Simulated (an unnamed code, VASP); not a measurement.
# One calculation of EuO, two programs

```
Eu O
1.0
     0.00000    2.58898    2.58898
     2.58898    0.00000    2.58898
     2.58898    2.58898    0.00000
Eu O
1 1
Direct
  0.00000 0.00000 0.00000
  0.50000 0.50000 0.50000
```

Alike in both runs: task single point; functional PBEsol; k mesh 9 × 9 × 9; collinear spin.

```csv
,VASP,unnamed code
version,VASP 6.6.1,unnamed code
potentials or method,"VASP PAW PBE potentials, release 64 (Eu, O)","plane waves, PAW"
plane-wave cutoff (eV),520,476
occupations,"methfessel-paxton of order 1, width 0.1 eV",methfessel-paxton of order 1
valence electrons in the cell,23,23
```

```csv
,VASP,unnamed code,unnamed code less VASP
net moment per atom (μB),3.49,3.49,+0.001
size of the moment on the site where the two differ most (μB),6.60,6.63,+0.024
```

Site moments also hang on the region over which each program counts them. The unnamed code warned: «given_moment_on_shells».

Caveats: spin-orbit coupling is left out, which moves the levels of the heavy elements; a cell with one magnetic atom can't hold antiferromagnetic order, which such compounds often take; without U or exact exchange the f levels are misplaced, which can close gaps and shift moments and volumes. With open d or f shells a metallic result of PBEsol can be an artefact of self-interaction; +U or a hybrid may open a gap. The state reached can hang on the start; a lower one may exist.
